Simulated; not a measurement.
# LiBr under changes of volume

One of the cells (20.812 Å³/atom); the others are scaled copies at fixed shape and fractional positions:

```xyz
2
Lattice="0.0000 2.7506 2.7506 2.7506 0.0000 2.7506 2.7506 2.7506 0.0000" Properties=species:S:1:pos:R:3 pbc="T T T"
Br    2.7506    2.7506    2.7506
Li    0.0000    0.0000    0.0000
```

| Quantity | Value |
| --- | --- |
| Program | unnamed code |
| Functional | PBE0 |
| Potentials or basis | built-in PAW |
| Cutoff | 420 eV (not typed: the program's choice for these potentials) |
| k mesh | 6 × 6 × 6 |
| Occupations | fermi-dirac, width 0.05 eV |
| Spin | no spin polarisation |

```tsv
volume (Å³/atom)	energy over the lowest point (meV/atom)	pressure (GPa)	gap on the mesh (eV)
19.563	?	?	?
19.979	0.98	0.7	7.04
20.395	0.00	0.1	6.94
20.812	0.52	-0.5	6.85
21.228	2.34	-0.9	6.75
21.644	5.35	-1.4	6.67
22.060	9.42	-1.8	6.59
```

What does the run at 19.563 Å³/atom give?

Energy over the lowest point 3.60 meV/atom; pressure 1.4 GPa; gap on the mesh 7.15 eV.

Worked out: A Birch-Murnaghan fit of order 3 (a polynomial in V^(-2/3)) to the other rows has its minimum at 20.45 Å³/atom with B0 = V·E''(V) = 28 GPa and B' = 4.5. It gives 3.60 meV/atom at 19.563 Å³/atom, against the run's 3.60, and -dE/dV = 1.4 GPa, against 1.4. A straight line through the other rows of the gap, of slope -4.56 eV per unit of ln V (its deformation potential), extrapolates to 7.13 eV, against the run's 7.15.

Energies are extrapolated to zero smearing.

Caveats: the PAW data sets come from PBE, with cores solved anew for the run's functional, which leaves a small shift of forces and pressure; the thresholds are loose for stress.

Spin-orbit coupling on Br is left out.

Cost: 7 timed runs behind this (PBE0 single point; inputs of 2 atoms) needed 8.5 to 18 s of wall time each (median 15 s), on one NVIDIA H100 GPU, with 2 threads of AMD EPYC 7R13 (Zen 3). The hosts were shared, so the times are rough. The program was a development build.
